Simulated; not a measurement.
# LaBi: levels with and without spin–orbit coupling

```xyz
2
Lattice="0.0000 3.2825 3.2825 3.2825 0.0000 3.2825 3.2825 3.2825 0.0000" Properties=species:S:1:pos:R:3 pbc="T T T"
La    0.0000    0.0000    0.0000
Bi    3.2825    3.2825    3.2825
```

Atom numbers follow the list: La1, Bi2.

The cell is COD entry 9008657, as deposited and not checked against the literature; nothing was relaxed. It differs from other determinations.

Levels of theory: DFT, PBE, all-electron LAPW, scalar-relativistic; DFT, PBE, all-electron LAPW, Dirac equation with spin-orbit coupling.

Settings: a Γ-centred 10×10×10 k mesh, Fermi–Dirac smearing of 0.03 eV, basis error target 0.25 meV/atom, no spin polarisation.

Levels between -6 and 1 eV, each run counted from its own valence-band top where it has a gap, else its Fermi level. Scalar levels are listed once for both spins; with the coupling every spinor state is counted. Levels near the edges of the range can cross them.

(1) At Γ (0.000, 0.000, 0.000) the scalar-relativistic levels are 0.23 (×3). What are they with spin–orbit coupling?

(2) At L (0.500, 0.500, 0.500) the scalar-relativistic levels are -3.32, -1.67 (×2). What are they with spin–orbit coupling?

Answers

(1) -1.34 (×2), 0.42 (×4), 0.93 (×4).

(2) -3.81 (×2), -2.23 (×2), -1.56 (×2).

Time and hardware: of two timed runs behind this (inputs of 2 atoms), the shorter took 28 s of wall time and the longer 4.1 min, on one thread of Arm Neoverse V1 (where recorded). Launch command of the longer: `dft run input.yaml --threads 1 --pin off --max-ram 2048MiB --backend cpu --events-out ev --progress --plain --runs-dir out`. Some hosts were shared, and the program was a development build.
